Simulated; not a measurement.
# Y on a Ga site in Ga2O3, calculated

Computed with a plane-wave PAW code (scalar-relativistic, PAW set soft_2): PBE, no spin polarisation, 420 eV cutoff, k-mesh 2×2×2 shifted by half a step.

The relaxed host crystal (Kohn–Sham gap 2.01 eV):

```
Ga O
1.0
     6.22706   -1.54163    0.00623
     6.22706    1.54163    0.00623
    -1.39797    0.00000    5.70892
Ga O
4 6
Direct
  0.34150 0.34150 0.68582
  0.65850 0.65850 0.31418
  0.91007 0.91007 0.20527
  0.08993 0.08993 0.79473
  0.50397 0.50397 0.74331
  0.49603 0.49603 0.25669
  0.82630 0.82630 0.43566
  0.17370 0.17370 0.56434
  0.16351 0.16351 0.10920
  0.83649 0.83649 0.89080
```

Supercell of 40 atoms, rows of the matrix [[0,-1,-1],[-2,1,0],[-2,2,-1]] times the cell vectors; Y on a Ga site at (0.341, 0.341, 0.686) in fractions of the cell above. Atoms are relaxed at the host's cell.

Distances from the Y atom (Å), by shell of the perfect crystal:

| shell | perfect crystal | relaxed, charge 0 |
| --- | --- | --- |
| 3 O | 1.97 | 2.16 (2.15 to 2.17) |
| 1 O | 2.04 | 2.28 |
| 2 O | 2.11 | 2.31 |
| 2 Ga | 3.08 | 3.15 |

```
charge  gap of the cell on the mesh (eV)           carriers
     0                              3.18  none in the bands
```

On this mesh the host's own supercell has a gap of 2.96 eV.

Formation energy of the neutral defect: -3.58 eV, taking atoms from and to the elements' standard states (no corrections for gases), so it belongs to those chemical potentials alone.

A negative value doesn't mean that the atoms enter by themselves: with the elements as reservoirs, compounds of them would form first.

Caveats: semilocal functionals make gaps too small, which shifts levels too; small supercell, so energies and levels can be off by tenths of an eV; only one start was made, so other minima are possible.

Run times: 4 of the runs behind this (inputs of 10 to 40 atoms) needed 9.2 to 79 s of wall time each, on 8 threads of Arm Neoverse V1. Among them: PBE single point (40 atoms), 9.2 s; PBE cell relaxation (10 atoms), 39 s; PBE relaxation (40 atoms), 79 s. Launch command: `dft run input.yaml --threads 8 --pin off --max-ram 16384MiB --backend cpu --events-out ev --progress --plain --runs-dir out`. The times give a sense of scale, and aren't a controlled comparison. The machines were shared, and the program was a development build.
